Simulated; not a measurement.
# MgS (F-43m): a series of runs

Aim: see how the results for MgS move with the level of theory and the settings. Levels: PBE+D3(BJ), PBEsol+D3(BJ), CAM-B3LYP+D3(BJ)-ATM, LDA+D4. Tasks: relaxation of cell and atoms, single point, electron localisation function.

Program: an electronic-structure code. These are calculated values, not measurements. Logs are shortened: lines on timing, memory, paths and dates and some standing lists are left out, and cuts for length are marked.

**1. The crystal as given**

The structure is cubic, space group F-43m (No. 216). The conventional cell has a = 5.666 Å, b = 5.666 Å, c = 5.666 Å, α = 90.00°, β = 90.00°, γ = 90.00°. S (site symmetry -43m) has 4 Mg at 2.45 Å as nearest neighbours. Around Mg (site symmetry -43m) lie 4 S at 2.45 Å.

The cell comes from a database or a generator and needn't be the stable form of this composition.

**2. Relaxation of cell and atoms, PBE+D3(BJ) (cell strained at random at fixed volume)**

File input.yaml:

```yaml
crystal:
  lattice:
    - [0.013884, 2.864666, 2.80608]
    - [2.76187, -0.016355, 2.836319]
    - [2.781296, 2.914332, -0.035782]
  atoms:
    - { symbol: S, position: [0.25, 0.25, 0.25] }
    - { symbol: Mg, position: [0.0, 0.0, 0.0] }
hamiltonian:
  xc: pbe
  pseudopotentials: { kind: paw, level: accurate }
  dispersion: d3bj
kpoints:
  mp_grid: { grid: [6, 6, 6] }
scf:
  occupations: { method: fixed }
output:
  forces: true
  stress: true
  write_density: true
  write_potential: true
  elf: true
  volumetric_format: npy
relax:
  f_tol: 0.01
  max_steps: 40
  cell: { stress_tol: 0.05 }
```

Potentials or basis: built-in PAW earlier set.

On the command line:

```bash
> dft run input.yaml --threads 1 --pin off --max-ram 2560MiB --backend cpu --events-out ev --progress --plain --runs-dir out
```

Log:

```text
Warning: S: the frozen core of the record relaxes in the run; the density that this induces, of no net charge, counts in the energy, the forces and the stress and is in none of the fields that output.write_density writes, but for the moments of the core's response to a field; where the core is relaxed in the converged state, core_induced_density.tsv beside their files holds, by atom and radius, the spherical part of it alone, to first order, the core's and, with some records, what their partial waves miss of the valence's (output.write_density, Limitations, says what it leaves out); compare the fields only with those of runs on the same records
Warning: RAYON_NUM_THREADS=1 ignored (pool sized by the plan → 1); use --threads N
Engine: dft, aarch64-unknown-linux-gnu
Pseudopotentials: kind: paw, level: accurate
Pseudopotential: S, paw, valence charge 6, recommended cutoff 580 eV (normal), S.paw#accurate
Pseudopotential: Mg, paw, valence charge 10, recommended cutoff 760 eV (high), Mg.paw
Functional definition: PBE
  parameter kappa = 0.804
  parameter beta = 0.06672455060314922
  exchange = pbe_x(kappa = kappa, mu = beta*pi^2/3)
  correlation = pbe_c(beta = beta)
Crystal: 2 atoms, lattice volume = 45.480 Å³
Basis set: ecut = 760 eV, 2153 PW (Γ), exchange–correlation on 80×72×80 points (8 copies of the dense FFT grid, shifted against one another)
Bands: 12, of which v1, the nominal top of the filled ones, is band 8 counted from 1 (7 counted from 0)
Symmetry: 1 space group operations
Space group: P1 (ITA 1), of the structure as read, at distance tolerance 3.6e-5 Å
k-points: 112 of 216 (time reversal used)
Non-local potential: S, projectors of the file, l = 0: 3, l = 1: 3, l = 2: 2, l = 3: 1, l = 4: 1
Non-local potential: Mg, projectors of the file, l = 0: 2, l = 1: 3, l = 2: 1, l = 3: 1
PAW form: soft (Blöchl's): semilocal exchange-correlation on the pseudo side does not see the compensation charge
PAW one-centre angular grid: S, 194 points (default); XC on 64 Gauss nodes
PAW one-centre angular grid: Mg, 194 points (default); XC on 64 Gauss nodes
Initial density: superposition of atomic densities (chi_scale 0.1, normalization cell, long waves kept (reshape's long-wave potential 0.00 eV rms))
Initial wavefunctions: pseudopotential atomic-orbital guess
Functional: x = pbe(κ = 0.804, μ = 0.2195149727645171), c = pbe(β = 0.06672455060314922)
SCF iter   1: F=—  HF=-2829.460011 eV  |F-HF|=—  |Δ(HF+E_count)|=         —  Δρ=4.11e-2  dr2=6.70e-1  ethr=3.10e-3  ⟨swp⟩=4.7  Hψ=7311  notcnv=0  defer=212
preconditioner: auto → none  [insulator: Δε(μ)=3.499 eV  Ē_g=11.281 eV  n_scr=14 (ndim 8)  ℏωp=15.6 eV  f_vac=0.000  ε∞_Penn≈2.9]
SCF iter   2: F=—  HF=-2829.274833 eV  |F-HF|=—  |Δ(HF+E_count)|=   1.85e-1  Δρ=1.53e-2  dr2=7.34e-2  ethr=3.10e-3  ⟨swp⟩=3.0  Hψ=3408  notcnv=0  defer=193
SCF iter   3: F=—  HF=-2829.278242 eV  |F-HF|=—  |Δ(HF+E_count)|=   3.41e-3  Δρ=4.25e-3  dr2=8.20e-3  ethr=4.59e-4  ⟨swp⟩=3.1  Hψ=2347  notcnv=0  defer=223
SCF iter   4: F=—  HF=-2829.279956 eV  |F-HF|=—  |Δ(HF+E_count)|=   1.71e-3  Δρ=9.78e-4  dr2=2.77e-4  ethr=5.13e-5  ⟨swp⟩=2.0  Hψ=1949  notcnv=0  defer=224
SCF iter   5: F=—  HF=-2829.280095 eV  |F-HF|=—  |Δ(HF+E_count)|=   1.39e-4  Δρ=1.69e-4  dr2=1.03e-5  ethr=1.73e-6  ⟨swp⟩=2.2  Hψ=2016  notcnv=0  defer=224
SCF iter   6: F=—  HF=-2829.280108 eV  |F-HF|=—  |Δ(HF+E_count)|=   1.30e-5  Δρ=1.63e-5  dr2=8.04e-8  ethr=6.25e-10  ⟨swp⟩=7.9  Hψ=8428  notcnv=0
SCF iter   7: F=-2829.280108 eV  HF=-2829.280108 eV  |F-HF|=1.55e-9  |Δ(HF+E_count)|=   8.10e-8  Δρ=5.20e-6  dr2=1.44e-8  ethr=5.02e-10  ⟨swp⟩=6.1  Hψ=7516  notcnv=0
SCF 1 converged in 7 iterations: F = -2829.280108 eV  dr2 = 1.44e-8
relax step   1: F+E_penalty+E_count = -2829.28010781 eV  Δ(F+E_penalty+E_count) = +0.000e0 eV  max|allowed force component| = 1.400e-1 eV/Å  Δτ_max = 0.0000 Å  P = -1.202 GPa  Ω = 45.480 Å³  (7 SCF iters, dr2 threshold 1.00e-7 eV, accepted)
Crystal: 2 atoms, lattice volume = 44.808 Å³
Basis set: ecut = 760 eV, 2121 PW (Γ), exchange–correlation on 80×72×80 points (8 copies of the dense FFT grid, shifted against one another)
Initial density: handed on by an earlier stage of this run
Initial wavefunctions: those handed on with the density
iter 1 solved again at ethr=4.35e-6 eV; its pass at ethr=3.10e-3 eV (dr2=6.96e-4 eV) is discarded
SCF iter   1: F=—  HF=-2829.289198 eV  |F-HF|=—  |Δ(HF+E_count)|=         —  Δρ=1.05e-3  dr2=7.07e-4  ethr=4.35e-6  ⟨swp⟩=1.9  Hψ=9383  notcnv=0  defer=224
preconditioner: auto → none  [insulator: Δε(μ)=3.466 eV  Ē_g=11.198 eV  n_scr=14 (ndim 8)  ℏωp=15.7 eV  f_vac=0.017  ε∞_Penn≈3.0]
SCF iter   2: F=—  HF=-2829.289043 eV  |F-HF|=—  |Δ(HF+E_count)|=   1.55e-4  Δρ=4.06e-4  dr2=8.10e-5  ethr=4.35e-6  ⟨swp⟩=2.6  Hψ=2097  notcnv=0  defer=224
SCF iter   3: F=—  HF=-2829.289056 eV  |F-HF|=—  |Δ(HF+E_count)|=   1.37e-5  Δρ=1.23e-4  dr2=5.35e-6  ethr=5.07e-7  ⟨swp⟩=2.6  Hψ=1918  notcnv=0  defer=88
SCF iter   4: F=—  HF=-2829.289060 eV  |F-HF|=—  |Δ(HF+E_count)|=   3.80e-6  Δρ=3.09e-5  dr2=3.03e-7  ethr=3.35e-8  ⟨swp⟩=2.0  Hψ=1752  notcnv=0  defer=148
SCF iter   5: F=-2829.289060 eV  HF=-2829.289060 eV  |F-HF|=3.94e-9  |Δ(HF+E_count)|=   2.35e-7  Δρ=7.59e-6  dr2=3.24e-8  ethr=1.25e-9  ⟨swp⟩=8.9  Hψ=7690  notcnv=0
SCF 2 converged in 5 iterations: F = -2829.289060 eV  dr2 = 3.24e-8
relax step   2: F+E_penalty+E_count = -2829.28906032 eV  Δ(F+E_penalty+E_count) = -8.953e-3 eV  max|allowed force component| = 6.797e-2 eV/Å  Δτ_max = 0.0008 Å  P = -0.371 GPa  Ω = 44.808 Å³  energy of the carried Pulay correction = +1.853e-5 eV  (5 SCF iters, dr2 threshold 2.00e-7 eV, accepted)
Crystal: 2 atoms, lattice volume = 44.477 Å³
Basis set: ecut = 760 eV, 2101 PW (Γ), exchange–correlation on 80×72×80 points (8 copies of the dense FFT grid, shifted against one another)
iter 1 solved again at ethr=3.53e-6 eV; its pass at ethr=3.10e-3 eV (dr2=5.66e-4 eV) is discarded
SCF iter   1: F=—  HF=-2829.291504 eV  |F-HF|=—  |Δ(HF+E_count)|=         —  Δρ=9.84e-4  dr2=5.77e-4  ethr=3.53e-6  ⟨swp⟩=2.1  Hψ=9272  notcnv=0  defer=224
preconditioner: auto → none  [insulator: Δε(μ)=3.533 eV  Ē_g=11.236 eV  n_scr=14 (ndim 8)  ℏωp=15.7 eV  f_vac=0.018  ε∞_Penn≈3.0]
SCF iter   2: F=—  HF=-2829.291434 eV  |F-HF|=—  |Δ(HF+E_count)|=   7.00e-5  Δρ=4.12e-4  dr2=7.41e-5  ethr=3.53e-6  ⟨swp⟩=2.2  Hψ=1898  notcnv=0  defer=224
SCF iter   3: F=—  HF=-2829.291463 eV  |F-HF|=—  |Δ(HF+E_count)|=   2.92e-5  Δρ=1.23e-4  dr2=4.79e-6  ethr=4.63e-7  ⟨swp⟩=2.4  Hψ=1870  notcnv=0  defer=157
SCF iter   4: F=—  HF=-2829.291468 eV  |F-HF|=—  |Δ(HF+E_count)|=   4.46e-6  Δρ=2.64e-5  dr2=2.07e-7  ethr=2.99e-8  ⟨swp⟩=2.0  Hψ=1697  notcnv=0  defer=194
SCF iter   5: F=-2829.291468 eV  HF=-2829.291468 eV  |F-HF|=1.65e-8  |Δ(HF+E_count)|=   2.05e-7  Δρ=6.77e-6  dr2=2.75e-8  ethr=1.25e-9  ⟨swp⟩=8.9  Hψ=7666  notcnv=0
SCF 3 converged in 5 iterations: F = -2829.291468 eV  dr2 = 2.75e-8
relax step   3: F+E_penalty+E_count = -2829.29146792 eV  Δ(F+E_penalty+E_count) = -2.408e-3 eV  max|allowed force component| = 1.647e-2 eV/Å  Δτ_max = 0.0010 Å  P = +0.081 GPa  Ω = 44.477 Å³  energy of the carried Pulay correction = +2.774e-5 eV  (5 SCF iters, dr2 threshold 2.00e-7 eV, accepted)
Crystal: 2 atoms, lattice volume = 44.539 Å³
iter 1 solved again at ethr=5.35e-7 eV; its pass at ethr=3.10e-3 eV (dr2=8.55e-5 eV) is discarded
SCF iter   1: F=—  HF=-2829.291769 eV  |F-HF|=—  |Δ(HF+E_count)|=         —  Δρ=4.06e-4  dr2=8.07e-5  ethr=5.35e-7  ⟨swp⟩=2.0  Hψ=9083  notcnv=0  defer=222
preconditioner: auto → none  [insulator: Δε(μ)=3.546 eV  Ē_g=11.230 eV  n_scr=14 (ndim 8)  ℏωp=15.7 eV  f_vac=0.020  ε∞_Penn≈3.0]
SCF iter   2: F=—  HF=-2829.291790 eV  |F-HF|=—  |Δ(HF+E_count)|=   2.03e-5  Δρ=2.07e-4  dr2=1.70e-5  ethr=5.05e-7  ⟨swp⟩=1.8  Hψ=1700  notcnv=0  defer=224
SCF iter   3: F=—  HF=-2829.291802 eV  |F-HF|=—  |Δ(HF+E_count)|=   1.25e-5  Δρ=3.75e-5  dr2=5.01e-7  ethr=1.06e-7  ⟨swp⟩=2.0  Hψ=1712  notcnv=0  defer=224
SCF iter   4: F=-2829.291803 eV  HF=-2829.291803 eV  |F-HF|=6.31e-9  |Δ(HF+E_count)|=   2.83e-7  Δρ=7.21e-6  dr2=1.91e-8  ethr=1.10e-9  ⟨swp⟩=9.0  Hψ=7465  notcnv=0
SCF 4 converged in 4 iterations: F = -2829.291803 eV  dr2 = 1.91e-8
relax step   4: F+E_penalty+E_count = -2829.29180266 eV  Δ(F+E_penalty+E_count) = -3.347e-4 eV  max|allowed force component| = 7.490e-5 eV/Å  Δτ_max = 0.0004 Å  P = +0.002 GPa  Ω = 44.539 Å³  energy of the carried Pulay correction = +2.600e-5 eV  (4 SCF iters, dr2 threshold 1.76e-7 eV, accepted)
Basis set: ecut = 760 eV, 2101 PW (Γ), exchange–correlation on 72×72×72 points (8 copies of the dense FFT grid, shifted against one another)
Initial wavefunctions: pseudopotential atomic-orbital guess (no wavefunctions were taken with the density)
iter 1 solved again at ethr=1.05e-7 eV; its pass at ethr=3.10e-3 eV (dr2=1.68e-5 eV) is discarded
SCF iter   1: F=—  HF=-2829.291348 eV  |F-HF|=—  |Δ(HF+E_count)|=         —  Δρ=1.37e-4  dr2=1.44e-7  ethr=1.05e-7  ⟨swp⟩=3.1  Hψ=11018  notcnv=0  defer=214
preconditioner: auto → none  [insulator: Δε(μ)=3.549 eV  Ē_g=11.230 eV  n_scr=14 (ndim 8)  ℏωp=15.7 eV  f_vac=0.019  ε∞_Penn≈3.0]
SCF iter   2: F=—  HF=-2829.291675 eV  |F-HF|=—  |Δ(HF+E_count)|=   3.27e-4  Δρ=6.84e-5  dr2=3.77e-8  ethr=9.01e-10  ⟨swp⟩=2.1  Hψ=2198  notcnv=0  defer=190
SCF iter   3: F=—  HF=-2829.291767 eV  |F-HF|=—  |Δ(HF+E_count)|=   9.15e-5  Δρ=2.73e-5  dr2=5.23e-9  ethr=2.35e-10  ⟨swp⟩=2.0  Hψ=1791  notcnv=0  defer=190
SCF iter   4: F=—  HF=-2829.291784 eV  |F-HF|=—  |Δ(HF+E_count)|=   1.73e-5  Δρ=1.17e-6  dr2=8.33e-11  ethr=3.27e-11  ⟨swp⟩=2.0  Hψ=2102  notcnv=0  defer=191
SCF iter   5: F=-2829.291784 eV  HF=-2829.291784 eV  |F-HF|=1.73e-10  |Δ(HF+E_count)|=   2.72e-8  Δρ=1.58e-7  dr2=5.98e-12  ethr=1.00e-12  ⟨swp⟩=9.4  Hψ=8379  notcnv=0
SCF 5 converged in 5 iterations: F = -2829.291784 eV  dr2 = 5.98e-12
relax step   5: F+E_penalty+E_count = -2829.29178396 eV  Δ(F+E_penalty+E_count) = +1.870e-5 eV  max|allowed force component| = 5.898e-5 eV/Å  Δτ_max = 0.0000 Å  P = +0.001 GPa  Ω = 44.539 Å³  stress off target by 3.26e-2 GPa  SCF on the basis re-selected at this cell (its energy is not comparable with the rows above)  (5 SCF iters)
basis re-selected at this cell: Δ(F+E_penalty+E_count) = +1.870e-5 eV, ΔP = -0.001 GPa vs the last step (what re-selecting the basis moved, of the pressure what is left beyond the Pulay correction that the steps carried, after the strain that the cell walked since its last selection, with what the two solves' SCF thresholds leave and, on support functions, any second-order correction that the steps lacked; it is no measure of the basis error at this ecutwfc). The dense FFT grid was sized anew with the basis: this SCF ran on 36×36×36 points, the steps before it on 40×36×40, so part of this shift can come from that change (see relax.cell in the input reference). This SCF's stress stands 3.26e-2 GPa from its target on what of the cell is left free (relax.cell.stress_tol is 5.00e-2 GPa) and its largest allowed force component is 5.90e-5 eV/Å (relax.f_tol is 1.00e-2 eV/Å): within both
SCF converged after 5 iterations
Free energy (F): -2829.291784 eV
Harris-Foulkes:  -2829.291784 eV  (|F-HF|=1.73e-10)
Internal energy: -2829.291784 eV  (E = F + TS)
E sigma→0 (E₀):  -2829.291784 eV
Fermi energy:    3.283223 eV
--- Per-component energies (eV) ---
  E_band       = -367.345586
  E_kinetic    = 294.927860
  E_local      = -1817.739632  (includes V_loc(G=0)·N_el)
  E_nonlocal   = -44.528896
  E_hartree    = 689.508920
  E_xc         = -169.142827
  E_vxc        = -155.450186  (∫ρ·V_xc dr)
  E_paw        = -860.783645  (= ΣΔE_a, less E_core_relax)
  E_vpaw       = -23.572573  (= ΣTr[D̂ρ^β], less what the cores' own moments, if any, meet on the grid)
  E_core_relax = -0.000585  (the energy of the cores' relaxation)
  E_aug_tail   = -0.000025  (compensation charges beyond the density's cutoff)
  E_ewald      = -920.980492
  E_disp       = -0.552462  (pairwise vdW)
  E_smearing   = -0.000000  (= −TS)
  E_closure    = -0.000000  (closes the sum)
  Σ components = -2829.291784   (vs F -2829.291784, Δ=0.00e0)
--- Forces (eV/Å), atoms counted from 1 ---
  atom   1  S      0.00003770     0.00005894    -0.00003515
  atom   2  Mg    -0.00003787    -0.00005902     0.00003522
  max |Σ_I F_I| component: 1.68e-7 eV/Å
--- Stress (GPa, compression-positive) ---
        0.032541       0.001672      -0.000442
        0.001672      -0.020471      -0.003946
       -0.000442      -0.003946      -0.008616
  P = ⅓ Tr σ = 0.0012 GPa (0.012 kbar)
--- Band table (eV; the first three rows and the last of 112) ---
  k-point 0: bands = ["-70.4391", "-37.1961", "-37.1957", "-37.1956", "-8.0491", "3.2757", "3.2775", "3.2832", "6.8316", "11.2542", "11.2561", "11.2578"]
  k-point 1: bands = ["-70.4391", "-37.1966", "-37.1960", "-37.1957", "-7.8914", "2.1976", "3.1843", "3.1915", "7.8355", "11.0217", "11.5063", "11.5146"]
  k-point 2: bands = ["-70.4390", "-37.1980", "-37.1963", "-37.1959", "-7.5382", "0.7178", "3.0176", "3.0289", "8.4973", "11.2074", "11.2313", "11.5371"]
  k-point 111: bands = ["-70.4390", "-37.1986", "-37.1964", "-37.1961", "-7.3370", "0.0946", "2.9423", "2.9549", "8.4612", "10.9147", "10.9388", "11.9751"]
--- Relaxed structure (4 steps of the walk, 4 accepted, 1 SCFs on fresh bases) ---
  F+E_penalty+E_count = -2829.29178396 eV   max|allowed force component| = 5.898e-5 eV/Å   (the final SCF, on the basis selected at the relaxed cell)
  cell:  # Å, volume = 44.5393 Å³
    - [-7.732643386044449e-5, 2.8168534372111913, 2.815146239936509]
    - [2.808764992599993, 0.00012618308642228793, 2.814962937276306]
    - [2.8086141424654882, 2.816602025442747, 0.00024255343575505656]
  atoms:
    - { symbol: S, position: [0.25001870341024784, 0.24999505561986837, 0.2499747613806106] }
    - { symbol: Mg, position: [-1.8703410247898228e-5, 4.944380131667054e-6, 2.5238619389422047e-5] }
```

It took 69 s on 1 thread of Arm Neoverse V1, shared host; peak memory 0.51 GiB.

What came out:

```
Free energy                            : -2829.2918 eV
Relaxed volume                         : 22.27 Å³/atom
Relaxed cell                           : a = 3.982 Å, b = 3.977 Å, c = 3.978 Å, α = 60.08°, β = 59.94°, γ = 59.97°
Space group after relaxing (to 0.05 Å) : F-43m (No. 216)
Energy gained by relaxing              : 5.8 meV/atom
Ionic steps                            : 5
Pressure after relaxing                : 0.0 GPa
Band gap on the k mesh                 : 3.55 eV, direct
```

The path:
| step | energy change (eV) | largest force (eV/Å) | volume (Å³) |
| --- | --- | --- | --- |
| 1 | 0.0000 | 0.1566 | 45.48 |
| 2 | -0.0090 | 0.0757 | 44.81 |
| 3 | -0.0114 | 0.0192 | 44.48 |
| 4 | -0.0117 | 0.0001 | 44.54 |
| 5 | -0.0117 | 0.0001 | 44.54 |

Final structure:
```
CELL_PARAMETERS angstrom
-0.00008 2.81685 2.81515
2.80876 0.00013 2.81496
2.80861 2.81660 0.00024
ATOMIC_POSITIONS crystal
S 0.25002 0.25000 0.24997
Mg 0.99998 0.00000 0.00003
```

Caveat: the plane-wave basis is chosen anew once the cell has moved, so the energies of steps on either side of that aren't comparable. A k mesh can miss the band edges.

**3. Single point, PBEsol+D3(BJ)**

File input.yaml:

```yaml
crystal:
  lattice:
    - [0.0, 2.8331200468, 2.8331200468]
    - [2.8331200468, 0.0, 2.8331200468]
    - [2.8331200468, 2.8331200468, 0.0]
  atoms:
    - { symbol: S, position: [0.25, 0.25, 0.25] }
    - { symbol: Mg, position: [0.0, 0.0, 0.0] }
hamiltonian:
  xc: pbesol
  pseudopotentials: { kind: paw, source: jth, xc_functional: pbe }
  dispersion: d3bj
kpoints:
  mp_grid: { grid: [8, 8, 8] }
scf:
  occupations: { method: fermi_dirac, width: 0.15 }
output:
  forces: true
  stress: true
  eigenvalues: true
```

Potentials or basis: JTH PAW.

On the command line:

```bash
> dft run input.yaml --threads 1 --pin off --max-ram 2560MiB --backend cpu --events-out ev --progress --plain --runs-dir out
```

It took 4.4 s on 1 thread of Arm Neoverse V1, shared host; peak memory 0.33 GiB.

The run converged. Its results:

| Item | Value |
| --- | --- |
| Free energy | -2800.1467 eV |
| Pressure | -2.1 GPa |
| Band gap on the k mesh | 3.28 eV, direct |

Levels at points of the mesh, in eV from the valence-band top:
| k point | band 4 | band 5 | band 6 | band 7 | band 8 | band 9 | band 10 | band 11 | band 12 |
| --- | --- | --- | --- | --- | --- | --- | --- | --- | --- |
| (0.00, 0.00, 0.00) | -40.30 | -11.26 | 0.00 | 0.00 | 0.00 | 3.28 | 7.83 | 7.83 | 7.83 |
| (0.00, 0.00, -0.50) | -40.30 | -10.56 | -3.17 | -0.33 | -0.33 | 4.98 | 7.51 | 7.51 | 8.41 |
| (0.00, -0.50, -0.50) | -40.30 | -10.34 | -2.84 | -1.04 | -1.04 | 3.71 | 5.53 | 11.01 | 12.15 |

A k mesh can miss the band edges.

(Continued in part 2 of 2.)
